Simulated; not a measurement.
# LuAl2Ge2 (P-3m1): response to moved atoms and strain

Aim: move atoms of LuAl2Ge2 (P-3m1) or strain its cell, and read the forces, the stress and the rise in energy.

Method: DFT r²SCAN, scalar-relativistic, plane waves, PAW.

### 1 The structure to begin with

The structure is trigonal, space group P-3m1 (No. 164). The conventional cell has a = 4.224 Å, b = 4.224 Å, c = 6.465 Å, α = 90.00°, β = 90.00°, γ = 120.00°. Around Lu (site symmetry -3m) lie 6 Ge at 2.94 Å and 6 Al at 3.34 Å. Al (site symmetry 3m) has 4 Ge at 2.52 to 2.55 Å as nearest neighbours. Ge (site symmetry 3m) has 4 Al at 2.52 to 2.55 Å as nearest neighbours.

As a file:

```
CELL_PARAMETERS angstrom
4.22352 0.00000 0.00000
-2.11176 3.65767 0.00000
0.00000 0.00000 6.46520
ATOMIC_POSITIONS crystal
Lu 0.00000 0.00000 0.00000
Al 0.33333 0.66667 0.64756
Al 0.66667 0.33333 0.35244
Ge 0.33333 0.66667 0.25292
Ge 0.66667 0.33333 0.74708
```

This cell comes from an earlier session at r²SCAN: 19.975 Å³/atom at 0.00 GPa, on a 8×8×6 mesh.

The changes: atom 2 (Al) moved 0.05 Å along z; strain e2 = +0.02, atoms carried along; all atoms moved at random (σ = 0.03 Å), cell strained at random (1 %).

### 2 Atom 2 (Al) moved 0.05 Å along z

Input file input.yaml:

```yaml
crystal:
  lattice:
    - [4.2235150878, 0.0, 0.0]
    - [-2.1117575439, 3.6576713593, 0.0]
    - [0.0, 0.0, 6.4652000088]
  atoms:
    - { symbol: Lu, position: [0.0, 0.0, 0.0] }
    - { symbol: Al, position: [0.3333333333, 0.6666666667, 0.6552967712] }
    - { symbol: Al, position: [0.6666666667, 0.3333333333, 0.3524369416] }
    - { symbol: Ge, position: [0.3333333333, 0.6666666667, 0.2529162793] }
    - { symbol: Ge, position: [0.6666666667, 0.3333333333, 0.7470837207] }
basis:
  ecutwfc: 500
  ecutrho_ratio: 4
kpoints:
  mp_grid: { grid: [8, 8, 6] }
hamiltonian:
  xc: r2scan
scf:
  occupations: { method: gaussian, width: 0.05 }
output:
  forces: true
  stress: true
  eigenvalues: true
  write_density: true
  write_potential: true
  elf: true
  volumetric_format: npy
```

On the command line:

```sh
dft run input.yaml --threads 4 --pin off --max-ram 8192MiB --backend cpu --events-out ev --progress --plain --runs-dir out
```

The log of the run, shortened:

```text
Warning: RAYON_NUM_THREADS=4 ignored (pool sized by the plan → 4); use --threads N
[...]
Pseudopotentials: kind: paw
Pseudopotential: Lu, paw, valence charge 25, recommended cutoff 500 eV (meta_gga), Lu.paw
Pseudopotential: Al, paw, valence charge 3, recommended cutoff 500 eV (meta_gga), Al.paw
Pseudopotential: Ge, paw, valence charge 14, recommended cutoff 500 eV (meta_gga), Ge.paw
Functional definition: r2SCAN
[...]
Crystal: 5 atoms, lattice volume = 99.876 Å³
Basis set: ecut = 500 eV, 2549 PW (Γ), exchange–correlation on 128×128×192 points (64 copies of the dense FFT grid, shifted against one another)
Bands: 36, of which v1, the nominal top of the filled ones, is band 30 counted from 1 (29 counted from 0)
Symmetry: 6 space group operations
Space group: P3m1 (ITA 156), of the structure as read, at distance tolerance 4.6e-5 Å
k-points: 50 of 384 (time reversal used)
[...]
SCF iter   1: F=—  HF=-24432.346291 eV  |F-HF|=—  |Δ(HF+E_count)|=         —  Δρ=7.35e-3  dr2=6.40e-2  dr2_τ=2.84e-2  ethr=1.77e-3  ⟨swp⟩=7.3  Hψ=7991  notcnv=0
[...]
SCF iter  10: F=-24432.368053 eV  HF=-24432.368053 eV  |F-HF|=7.78e-9  |Δ(HF+E_count)|=   3.46e-9  Δρ=2.58e-6  dr2=7.97e-9  dr2_τ=5.49e-10  ethr=8.23e-11  ⟨swp⟩=9.2  Hψ=13627  notcnv=0
[...]
SCF converged after 10 iterations
Free energy (F): -24432.368053 eV
[...]
E sigma→0 (E₀):  -24432.366754 eV
Entropy (-TS):   -0.002597 eV (-0.519 meV/atom)
Fermi energy:    11.137823 eV
[...]
--- Forces (eV/Å), atoms counted from 1 ---
  atom   1  Lu     0.00000000     0.00000000     0.06217476
  atom   2  Al    -0.00000000     0.00000000    -0.29260544
  atom   3  Al     0.00000000    -0.00000000     0.03529074
  atom   4  Ge    -0.00000000     0.00000000     0.17337224
  atom   5  Ge     0.00000000    -0.00000000     0.02176993
[...]
--- Stress (GPa, compression-positive) ---
        0.206669      -0.000000       0.000000
       -0.000000       0.206669       0.000000
        0.000000       0.000000      -0.492649
  P = ⅓ Tr σ = -0.0264 GPa (-0.264 kbar)
--- Band table (eV; the first three rows and the last of 50) ---
[...]
```

Wall time 10 s (4 threads of Intel Xeon Platinum 8488C (Sapphire Rapids), shared host); peak memory 0.74 GiB.

This gives: volume 19.975 Å³/atom, pressure -0.03 GPa, a metal on this mesh.

Forces on the atoms, as numbers:

```tsv
atom	x (eV/Å)	y (eV/Å)	z (eV/Å)
Lu1	0.000	0.000	0.062
Al2	0.000	0.000	-0.293
Al3	0.000	0.000	0.035
Ge4	0.000	0.000	0.173
Ge5	0.000	0.000	0.022
```

Density in a lattice plane of the grid's cell (edges 4.22 and 6.47 Å, at 0.333 of the third edge), which holds Al and Ge.

Values in e/Å³, 12 rows by 8 columns:
```
 0.13  0.14  0.13  0.14  0.22  0.31  0.29  0.19
 0.19  0.13  0.15  0.24  0.57  2.92  1.76  0.40
 0.23  0.16  0.18  0.32  1.13 34.08 14.60  0.62
 0.20  0.14  0.15  0.25  0.59  3.00  1.83  0.42
 0.13  0.10  0.11  0.16  0.29  0.44  0.40  0.23
 0.10  0.09  0.09  0.12  0.20  0.29  0.27  0.17
 0.13  0.12  0.12  0.15  0.16  0.10  0.11  0.17
 0.20  0.19  0.20  0.22  0.17  0.04  0.07  0.21
 0.24  0.26  0.26  0.23  0.22  0.14  0.16  0.23
 0.19  0.24  0.22  0.17  0.14  0.13  0.13  0.15
 0.13  0.20  0.18  0.11  0.09  0.07  0.08  0.09
 0.12  0.20  0.17  0.10  0.10  0.13  0.11  0.10
```
Columns run along the first of these edges and rows up along the second, over one cell in 8 and 12 even steps from the bottom left corner. Atoms in the plane (fractional): Al at (0.67, 0.35), Ge at (0.67, 0.75).

ELF in the same plane.

Ten even steps from '0' (0.02) to '9' (0.82):
```
0000001367777642
2100014676666775
5321246754334567
7544577642001357
8765677530000257
7755677541000357
6544567654323467
5432345666666666
3222234679999864
2222223579999754
3333333454444544
5444455520000145
7655667630110167
7766678851000488
8766778874113688
7766677765445677
5555555554434455
2222222222222222
0011001112222111
0000000134454320
```
Columns run along the first of these edges and rows up along the second, over one cell in 16 and 20 even steps from the bottom left corner. Atoms in the plane (fractional): Al at (0.67, 0.35), Ge at (0.67, 0.75).

Both are smooth fields of the valence electrons: close to the nuclei they are not physical.

Maxima of ELF outside the ion cores: 0.85 on the Al–Ge line, 1.1 Å from Al; 0.64 beside Ge, off the lines to its neighbours, 1.2 Å from Ge.

### 3 Strain e2 = +0.02, atoms carried along

Input file input.yaml:

```yaml
crystal:
  lattice:
    - [4.2235150878, 0.0, 0.0]
    - [-2.1117575439, 3.7308247865, 0.0]
    - [0.0, 0.0, 6.4652000088]
  atoms:
    - { symbol: Lu, position: [0.0, 0.0, 0.0] }
    - { symbol: Al, position: [0.3333333333, 0.6666666667, 0.6475630584] }
    - { symbol: Al, position: [0.6666666667, 0.3333333333, 0.3524369416] }
    - { symbol: Ge, position: [0.3333333333, 0.6666666667, 0.2529162793] }
    - { symbol: Ge, position: [0.6666666667, 0.3333333333, 0.7470837207] }
basis:
  ecutwfc: 500
  ecutrho_ratio: 4
kpoints:
  mp_grid: { grid: [8, 8, 6] }
hamiltonian:
  xc: r2scan
scf:
  occupations: { method: gaussian, width: 0.05 }
output:
  forces: true
  stress: true
  eigenvalues: true
```

On the command line:

```sh
dft run input.yaml --threads 4 --pin off --max-ram 8192MiB --backend cpu --events-out ev --progress --plain --runs-dir out
```

The log of the run, shortened:

```text
Warning: RAYON_NUM_THREADS=4 ignored (pool sized by the plan → 4); use --threads N
[...]
Pseudopotentials: kind: paw
Pseudopotential: Lu, paw, valence charge 25, recommended cutoff 500 eV (meta_gga), Lu.paw
Pseudopotential: Al, paw, valence charge 3, recommended cutoff 500 eV (meta_gga), Al.paw
Pseudopotential: Ge, paw, valence charge 14, recommended cutoff 500 eV (meta_gga), Ge.paw
Functional definition: r2SCAN
[...]
Crystal: 5 atoms, lattice volume = 101.873 Å³
Basis set: ecut = 500 eV, 2589 PW (Γ), exchange–correlation on 128×128×192 points (64 copies of the dense FFT grid, shifted against one another)
Bands: 36, of which v1, the nominal top of the filled ones, is band 30 counted from 1 (29 counted from 0)
Symmetry: 4 space group operations
Space group: C2/m (ITA 12), of the structure as read, at distance tolerance 4.7e-5 Å
k-points: 114 of 384
[...]
SCF iter   1: F=—  HF=-24432.340960 eV  |F-HF|=—  |Δ(HF+E_count)|=         —  Δρ=7.25e-3  dr2=6.15e-2  dr2_τ=2.61e-2  ethr=1.77e-3  ⟨swp⟩=7.2  Hψ=18025  notcnv=0
[...]
SCF iter   9: F=-24432.360467 eV  HF=-24432.360467 eV  |F-HF|=5.12e-8  |Δ(HF+E_count)|=   2.55e-7  Δρ=5.52e-6  dr2=4.84e-8  dr2_τ=1.67e-9  ethr=1.69e-10  ⟨swp⟩=10.2  Hψ=26262  notcnv=0
[...]
SCF converged after 9 iterations
Free energy (F): -24432.360467 eV
[...]
E sigma→0 (E₀):  -24432.359534 eV
Entropy (-TS):   -0.001866 eV (-0.373 meV/atom)
Fermi energy:    10.865418 eV
[...]
--- Forces (eV/Å), atoms counted from 1 ---
  atom   1  Lu     0.00000000     0.00000000     0.00000000
  atom   2  Al     0.00000000     0.11360289     0.03968948
  atom   3  Al     0.00000000    -0.11360289    -0.03968948
  atom   4  Ge     0.00000000     0.09494814     0.01707875
  atom   5  Ge     0.00000000    -0.09494814    -0.01707875
[...]
--- Stress (GPa, compression-positive) ---
       -1.259397       0.000000       0.000000
        0.000000      -2.371060      -0.361980
        0.000000      -0.361980      -0.915718
  P = ⅓ Tr σ = -1.5154 GPa (-15.154 kbar)
--- Band table (eV; the first three rows and the last of 114) ---
[...]
```

Run time: 9.7 s. Hardware: 4 threads of Intel Xeon Platinum 8488C (Sapphire Rapids), shared host; peak memory 0.94 GiB.

In short: volume 20.375 Å³/atom, pressure -1.52 GPa, a metal on this mesh.

Forces on the atoms, as numbers:

```tsv
atom	x (eV/Å)	y (eV/Å)	z (eV/Å)
Al2	0.000	0.114	0.040
Al3	0.000	-0.114	-0.040
Ge4	0.000	0.095	0.017
Ge5	0.000	-0.095	-0.017
```

### 4 All atoms moved at random (σ = 0.03 Å), cell strained at random (1 %)

Input file input.yaml:

```yaml
crystal:
  lattice:
    - [4.2649619109, -0.0308308191, 0.0272284845]
    - [-2.159181228, 3.6615820519, -0.021836592]
    - [0.0416803527, -0.0145336008, 6.3517054345]
  atoms:
    - { symbol: Lu, position: [-0.00283595, -0.0008562641, -0.0022973101] }
    - { symbol: Al, position: [0.3460353958, 0.6836728402, 0.6435080501] }
    - { symbol: Al, position: [0.6595484207, 0.3190992649, 0.3606000114] }
    - { symbol: Ge, position: [0.3234107602, 0.667570675, 0.2499954258] }
    - { symbol: Ge, position: [0.6738413733, 0.330513484, 0.7481938228] }
basis:
  ecutwfc: 500
  ecutrho_ratio: 4
kpoints:
  mp_grid: { grid: [8, 8, 6] }
hamiltonian:
  xc: r2scan
scf:
  occupations: { method: gaussian, width: 0.05 }
output:
  forces: true
  stress: true
  eigenvalues: true
```

On the command line:

```sh
dft run input.yaml --threads 4 --pin off --max-ram 8192MiB --backend cpu --events-out ev --progress --plain --runs-dir out
```

The log of the run, shortened:

```text
Warning: RAYON_NUM_THREADS=4 ignored (pool sized by the plan → 4); use --threads N
[...]
Pseudopotentials: kind: paw
Pseudopotential: Lu, paw, valence charge 25, recommended cutoff 500 eV (meta_gga), Lu.paw
Pseudopotential: Al, paw, valence charge 3, recommended cutoff 500 eV (meta_gga), Al.paw
Pseudopotential: Ge, paw, valence charge 14, recommended cutoff 500 eV (meta_gga), Ge.paw
Functional definition: r2SCAN
[...]
Crystal: 5 atoms, lattice volume = 98.764 Å³
Basis set: ecut = 500 eV, 2519 PW (Γ), exchange–correlation on 128×128×192 points (64 copies of the dense FFT grid, shifted against one another)
Bands: 36, of which v1, the nominal top of the filled ones, is band 30 counted from 1 (29 counted from 0)
Symmetry: 1 space group operations
Space group: P1 (ITA 1), of the structure as read, at distance tolerance 4.6e-5 Å
k-points: 196 of 384 (time reversal used)
[...]
SCF iter  10: F=-24432.274051 eV  HF=-24432.274051 eV  |F-HF|=2.14e-8  |Δ(HF+E_count)|=   1.76e-8  Δρ=4.19e-6  dr2=1.46e-8  dr2_τ=6.72e-10  ethr=1.11e-10  ⟨swp⟩=5.4  Hψ=29825  notcnv=0
[...]
SCF converged after 10 iterations
Free energy (F): -24432.274051 eV
[...]
E sigma→0 (E₀):  -24432.272923 eV
Entropy (-TS):   -0.002257 eV (-0.451 meV/atom)
Fermi energy:    11.267110 eV
[...]
--- Forces (eV/Å), atoms counted from 1 ---
  atom   1  Lu     0.04316314     0.00829429     0.10706273
  atom   2  Al     0.16021950    -0.59154440     0.23786881
  atom   3  Al    -0.28719079     0.43293103    -0.54178918
  atom   4  Ge     0.39569407    -0.37003900    -0.06959319
  atom   5  Ge    -0.31188317     0.52036085     0.26643465
[...]
--- Stress (GPa, compression-positive) ---
       -1.601208       0.964946      -1.113561
        0.964947       2.242563       1.152974
       -1.113561       1.152977       3.753302
  P = ⅓ Tr σ = 1.4649 GPa (14.649 kbar)
--- Band table (eV; the first three rows and the last of 196) ---
[...]
```

Run time: 30 s. Hardware: 4 threads of Intel Xeon Platinum 8488C (Sapphire Rapids), shared host; peak memory 1.1 GiB.

Read off: volume 19.753 Å³/atom, pressure 1.46 GPa, metallic.

Forces on the atoms, as numbers:

```tsv
atom	x (eV/Å)	y (eV/Å)	z (eV/Å)
Lu1	0.043	0.008	0.107
Al2	0.160	-0.592	0.238
Al3	-0.287	0.433	-0.542
Ge4	0.396	-0.370	-0.070
Ge5	-0.312	0.520	0.266
```

### 5 The distortions side by side

| change | change of free energy (meV/atom) | largest force (eV/Å) | largest change of stress (GPa) |
| --- | --- | --- | --- |
| atom 2 (Al) moved 0.05 Å along z | 1.52 | 0.293 | 0.51 |
| strain e2 = +0.02, atoms carried along | 3.04 | 0.120 | 2.36 |
| all atoms moved at random (σ = 0.03 Å), cell strained at random (1 %) | 20.32 | 0.751 | 3.74 |

Moving atom 2 by 0.05 Å meets a restoring force of 0.290 eV/Å along the move, a force constant of about 5.8 eV/Å². The strain e2 = +0.02 changes that stress component by -2.36 GPa (compression positive), a ratio of 118 GPa; that is a secant over a finite strain with the atoms carried along, not the elastic constant. No change lowers the energy by more than 0.5 meV/atom; other distortions weren't tried. Spin–orbit coupling is left out, though the cell holds Lu; it splits the 4f levels.
